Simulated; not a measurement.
Te₂Pd at several levels of theory

One geometry, relaxed with PBE+D3(BJ), and single points on it; plane waves with PAW potentials, scalar-relativistic unless the row names spin-orbit coupling. No spin polarisation. Meshes are on the primitive cell of 3 atoms. Gaps are the least over mesh and band path; pressure is positive in compression. Smearing is Gaussian, 0.10 eV. Rows that don't name D3 lack it, which shows in their pressure.

```cif
data_structure
_symmetry_space_group_name_H-M 'P 1'
_symmetry_Int_Tables_number 1
_cell_length_a 4.0477
_cell_length_b 4.0477
_cell_length_c 5.0472
_cell_angle_alpha 90.000
_cell_angle_beta 90.000
_cell_angle_gamma 120.000
_cell_volume 71.62
loop_
_atom_site_label
_atom_site_type_symbol
_atom_site_fract_x
_atom_site_fract_y
_atom_site_fract_z
_atom_site_occupancy
Te1 Te 0.33333 0.66667 0.27227 1
Te2 Te 0.66667 0.33333 0.72773 1
Pd1 Pd 0.00000 0.00000 0.00000 1
```

```csv
level,cutoff (eV),k mesh,gap (eV),pressure (GPa),rough cost with bands (core-min)
PBE+D3(BJ),420,12×12×8,0,0.0,0.6
```

**Question.** What do r2SCAN, PBE+D3(BJ) with spin-orbit coupling, PBEsol give on the same cell?

**Answer.**
```tsv
level	cutoff (eV)	k mesh	gap (eV)	pressure (GPa)	rough cost with bands (core-min)
r2SCAN	500	12×12×8	0	2.4	1
PBE+D3(BJ) with spin-orbit coupling	420	12×12×8	0	0.2	1.2
PBEsol	420	12×12×8	0	-0.7	0.6
```

Spin-orbit coupling is left out except in a row that names it, which matters for the bands of heavy elements.

Hardware used for the timed runs behind this: one thread of AMD EPYC 9R45 (Zen 5). The hosts were shared, and the program was a development build.
